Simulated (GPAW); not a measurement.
Runs of GPAW 26.7.0 on AlCo. Symmetry: Pm-3m, No. 221, cubic system. The conventional cell has a = 2.819 Å, b = 2.819 Å, c = 2.819 Å, α = 90.00°, β = 90.00°, γ = 90.00°. Co (site symmetry m-3m) is surrounded by 8 Al at 2.44 Å. Around Al (site symmetry m-3m) lie 8 Co at 2.44 Å. The cell is a database's computed one.

```tsv
task	level	potentials or basis	U	band path	band points	pressure (GPa)	moment (μB)
band structure	PBEsol+U	PAW data sets generated in the run's folder for this functional, pw	Co d U = 8 eV	GXMGRX,MR	100	32.7	1.59
band structure	PBEsol+U	PAW data sets generated in the run's folder for this functional, pw	Co d U = 6 eV	GXMGRX,MR	100	25.8	1.41
band structure	PBEsol+U	PAW data sets generated in the run's folder for this functional, pw	Co d U = 4 eV	GXMGRX,MR	100	5.9	(b)
band structure	PBEsol+U	PAW data sets generated in the run's folder for this functional, pw	Co d U = 2 eV	GXMGRX,MR	100	0.2	(a)
band structure	PBEsol+U	PAW data sets generated in the run's folder for this functional, pw	Co d U = 3 eV	GXMGRX,MR	100	0.9	(c)
```

Alike in all rows: spin collinear, ferromagnetic start; cell as given; k mesh 9 × 9 × 9; cutoff (eV) 600; smearing fermi-dirac 0.05 eV.

Question: Estimate the missing entries.

Answer: (a) 0.06; (b) 0.62; (c) 0.24.

Caveats: the U is typed as a test and isn't derived for this compound; the pressure on the cell as given is tens of GPa (some runs).

Run times: 5 timed runs behind this (PBEsol+U band structure; inputs of 2 atoms) needed 41 to 51 s of wall time each (median 44 s), on one thread of Arm Neoverse V1. The hosts were shared with other jobs.
